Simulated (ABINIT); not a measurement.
The system is BaO.

```
CELL_PARAMETERS angstrom
0.00000 2.75000 2.75000
2.75000 0.00000 2.75000
2.75000 2.75000 0.00000
ATOMIC_POSITIONS crystal
Ba 0.00000 0.00000 0.00000
O 0.50000 0.50000 0.50000
```

Program: ABINIT 10.8.3 (patched build). Alike in all runs: task single point; no spin polarisation; cell as given; cutoff (eV) 952.

Problem. Order these runs on this cell by their band gap on the k mesh, lowest first.
A. level PBE; potentials or basis PseudoDojo NC SR PBE v0.4.1 standard; k mesh 6 × 6 × 6; smearing fixed; mesh quality not flagged
B. level HSE06; potentials or basis PseudoDojo NC SR PBE v0.4.1 standard; k mesh 6 × 6 × 6; smearing fixed; most SCF steps 60; mesh quality not flagged
C. level PBE0; potentials or basis SPMS NC PBE v1.0; k mesh 3 × 3 × 3; smearing fermi-dirac 0.05 eV; share of exact exchange 0.5; most SCF steps 60; mesh quality coarse

Solution. A (1.94 eV), B (3.13 eV), C (6.83 eV).

Caveats: some runs use coarse meshes; spin-orbit coupling is left out, which moves the levels of the heavy elements; this release of the barium file is off (some runs); exact exchange is summed on a coarse mesh, which widens gaps by tenths of an eV (some runs); an odd mesh through Γ misses points on the zone boundary, where band edges often lie (some runs); Libxc's HSE differs a little from that of other programs (some runs).

A k mesh can miss the band edges, odd and even meshes differently.

Wall time of the runs with 2 atoms in the input: PBE single point, 4.4 s on 8 MPI ranks of Arm Neoverse V1; PBE0 single point, 9.9 min on 4 MPI ranks of Arm Neoverse N1; HSE06 single point, 43 min on 8 MPI ranks of Arm Neoverse V1. Launch command of the longest: `mpirun --bind-to none -np 8 abinit run.abi > log 2>&1`. Each time covers all that its run computed. The hosts were shared with other jobs, which can slow a run.
